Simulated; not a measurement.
## CdTe, one cell by several methods

```xyz
2
Lattice="0.0000 3.0666 3.0666 3.0666 0.0000 3.0666 3.0666 3.0666 0.0000" Properties=species:S:1:pos:R:3 pbc="T T T"
Cd    0.0000    0.0000    0.0000
Te    3.0666    3.0666    3.0666
```

Atoms are numbered in the order listed.

The cell is the one relaxed in the Materials Project (mp-2388), not relaxed further here; entries there can be hypothetical.

Spin–orbit coupling is left out, though it moves levels of the heavy atoms by tenths of an eV or more.

Levels of theory: DFT, r2SCAN, PAW with the program's default frozen-core files, scalar-relativistic; DFT, r2SCAN, all-electron PAW with datasets made for the crystal, scalar-relativistic; DFT, r2SCAN, all-electron LAPW, scalar-relativistic.

For PAW: a Γ-centred 10×10×10 k mesh, Fermi–Dirac smearing of 0.03 eV, cutoff 500 eV, no spin polarisation; the PAW files were made with PBE, and the program remakes their frozen cores for this functional. The crystal-made all-electron datasets (AE datasets) take a cutoff of 240 eV at this cell. LAPW targets a basis error of 1 meV/atom. The runs share mesh, smearing and spin set-up. Plane-wave (PAW) pressures include the program's estimate of the Pulay term.

Stress and pressure are positive in compression.

Levels count from the Fermi level.

```
                      quantity     PAW  AE datasets    LAPW
                pressure (GPa)   -1.26        -1.25   -1.25
highest filled level at Γ (eV)  -0.471       -0.471  -0.471
  lowest empty level at Γ (eV)   0.860        0.867   0.867
highest filled level at L (eV)  -0.057       -0.057  -0.057
  lowest empty level at L (eV)   3.243        3.245   3.245
highest filled level at X (eV)  -0.937       -0.933  -0.932
  lowest empty level at X (eV)   4.661        4.661   4.661
```

PAW's pressure differs from the LAPW value by about 0.01 GPa or less.

Time and hardware: 3 timed runs behind this (inputs of 2 atoms) needed 23 to 28 s of wall time each, on one thread (processor not recorded). The program was a development build.
